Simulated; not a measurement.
# LiPb: equation of state

One table from this session's results is given with a row withheld; the runs are named, their logs left out.

Computed with an electronic-structure code (DFT PBE, scalar-relativistic, unless a step's input says otherwise).

## The starting structure

Symmetry: Pm-3m, No. 221, cubic system. Conventional cell: a = 3.522 Å, b = 3.522 Å, c = 3.522 Å, α = 90.00°, β = 90.00°, γ = 90.00°. Around Li (site symmetry m-3m) lie 8 Pb at 3.05 Å. Pb (site symmetry m-3m) has 8 Li at 3.05 Å as nearest neighbours.

As a file:

```
CELL_PARAMETERS angstrom
3.52200 0.00000 0.00000
0.00000 3.52200 0.00000
0.00000 0.00000 3.52200
ATOMIC_POSITIONS crystal
Li 0.50000 0.50000 0.50000
Pb 0.00000 0.00000 0.00000
```

The cell is a deposited one (Crystallography Open Database entry 1522614); the temperature and pressure of the measurement aren't taken into account, and nothing was relaxed.

Atoms are numbered in the order of the input: Li1, Pb2.

The first run:

input.yaml reads:

```yaml
crystal:
  lattice:
    - [3.4507138867, 0.0, 0.0]
    - [0.0, 3.4507138867, 0.0]
    - [0.0, 0.0, 3.4507138867]
  atoms:
    - { symbol: Li, position: [0.5, 0.5, 0.5] }
    - { symbol: Pb, position: [0.0, 0.0, 0.0] }
kpoints:
  mp_grid: { grid: [10, 10, 10] }
scf:
  occupations: { method: fermi_dirac, width: 0.03 }
hamiltonian:
  xc: pbe
  pseudopotentials: { kind: all_electron, lapw: { basis_error: 0.0005 } }
output:
  forces: true
  stress: true
  eigenvalues: true
```

Started as:

```bash
dft run input.yaml --threads 1 --pin off --max-ram 2048MiB --backend cpu --events-out ev --progress --plain --runs-dir out
```

Steps of the session up to this table: Volume × 0.9405, LAPW; Volume × 0.9405, PAW; Volume × 0.9405, crystal datasets; Volume × 0.98, LAPW; Volume × 0.98, PAW; Volume × 1.02, LAPW; Volume × 1.02, PAW; Volume × 1.06, LAPW; Volume × 1.06, PAW; Volume × 1.06, crystal datasets.

One of the session's tables, all rows but one given; the rest of the session is left out.

It belongs to the step «Fits». 

```
          method  volume (Å³/atom)  pressure (GPa)
            LAPW            20.545               ?
            LAPW            21.407            2.18
            LAPW            21.844            1.36
            LAPW            22.281            0.63
            LAPW            23.155           -0.60
             PAW            20.545            4.08
             PAW            21.407            2.18
             PAW            21.844            1.36
             PAW            22.281            0.63
             PAW            23.155           -0.61
crystal datasets            20.545            4.08
crystal datasets            21.844            1.36
crystal datasets            23.155           -0.60
```

**Question.** Estimate the row for LAPW, 20.545.

As computed: pressure (GPa): 4.09. In the column «pressure (GPa)» it is the highest.

To keep in mind: Warnings in the runs' records: gradients without spin orbit, crystal datasets made.

Cost: 13 timed runs behind this (inputs of 2 atoms) needed 2.9 to 16 s of wall time each (median 7.7 s), on one thread (processor not recorded). The program was a development build.
